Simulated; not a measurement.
## PRu: computed properties

The calculation used DFT PBE, scalar-relativistic, plane waves, PAW.

Plane waves to 420 eV, a k mesh through Γ of 6×12×6 on the computed 8-atom cell and Gaussian smearing (0.10 eV); no spin polarisation.

The structure is relaxed at this level of theory with its symmetry kept. Whether it is the stable form of this composition wasn't checked.

```xyz
8
Lattice="5.5516 0.0000 0.0000 0.0000 3.1570 0.0000 0.0000 0.0000 6.2025" Properties=species:S:1:pos:R:3 pbc="T T T"
P     3.8350    0.7893    0.3978
P     1.7166    2.3678    5.8046
P     1.0592    0.7893    2.7034
P     4.4924    2.3678    3.4990
Ru    2.7265    0.7893    4.3809
Ru    2.8252    2.3678    1.8215
Ru    5.5023    0.7893    4.9228
Ru    0.0493    2.3678    1.2797
```

| Item | Value |
| --- | --- |
| Space group | Pnma (No. 62) |
| Volume per atom | 91.7 bohr³ |
| Formation energy from the elements' standard states (uncorrected) | -0.575 eV/atom |
| Kohn–Sham band gap | none (metal) |
| Density of states at the Fermi level | 5.66 states/eV per cell |
| Löwdin character within 0.5 eV of the Fermi level | Ru 4d 77 %, P 3p 15 % |
| Bulk modulus | 195 GPa |
| Its pressure derivative | 5.8 |
| Bader charges (e) | P (4 in the cell) -0.14, Ru (4 in the cell) 0.14 |

Cost: 9 runs of about 30 core-minutes in all, on Intel Xeon (Skylake/Cascade Lake) (shared hosts).